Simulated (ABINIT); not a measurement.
Runs of ABINIT 10.8.3 (patched build) on SiO2. Symmetry: P4_2/mnm, No. 136, tetragonal system. Conventional cell: a = 4.233 Å, b = 4.233 Å, c = 2.693 Å, α = 90.00°, β = 90.00°, γ = 90.00°. Si (site symmetry mmm) is surrounded by 6 O at 1.78 to 1.84 Å. O (site symmetry m2m) has 3 Si at 1.78 to 1.84 Å as nearest neighbours. The cell comes from a database or a generator and needn't be the stable form of this composition.

| task | level | potentials or basis | cell | k mesh | cell freedom (optcell) | cutoff smearing ecutsm (Ha) | optimiser (ionmov) | force stop (Ha/bohr) | gap on the mesh (eV) | pressure (GPa) | relaxed volume (Å³/atom) | largest force (eV/Å) |
| --- | --- | --- | --- | --- | --- | --- | --- | --- | --- | --- | --- | --- |
| single point | PBE | JTH PAW PBE v2.0 | atoms moved at random, drawn with an rms of 0.05 Å | 6 × 6 × 10 | - | - | - | - | 4.87 | -3.0 | - | 1.30 |
| relaxation of cell and atoms | PBEsol | JTH PAW PBE v2.0 | relaxed | 5 × 5 × 8 | 2 | 0.5 | 2 | 0.0002 | 5.44 | 0.0 | 7.80 | - |
| relaxation of cell and atoms | LDA | JTH PAW LDA v2.0 | relaxed | 6 × 6 × 10 | 2 | 0.5 | 22 | 0.0002 | 5.85 | 0.0 | 7.62 | 0.01 |
| band structure | LDA | JTH PAW LDA v2.0 | as given | 6 × 6 × 10 | - | - | - | - | 4.95 | (a) | - | 0.18 |
| band structure | PBE | JTH PAW PBE v2.0 | as given | 6 × 6 × 10 | - | - | - | - | 4.99 | (b) | - | 0.07 |

Alike in all rows: no spin polarisation; cutoff (eV) 626; smearing fermi-dirac 0.05 eV.

**Question.** Fill in the values left out.

**Answer.** (a) -15.8; (b) -2.4.

Caveats: the atomic spheres overlap (some runs); the PAW data sets were made with another functional, which shifts forces and pressure a little (some runs).

A k mesh can miss the band edges.

Wall time of the runs with 6 atoms in the input: LDA band structure, 1.9 min; PBE band structure, 2.1 min; LDA cell relaxation, 3.1 min; PBE single point, 3.4 min; PBEsol cell relaxation, 3.9 min. They ran on one thread of AMD EPYC 9R45 (Zen 5) or Arm Neoverse V2. Launch command: `abinit run.abi > log 2>&1`. The times give a sense of scale, and aren't a controlled comparison. The hosts were shared, so the times are rough.
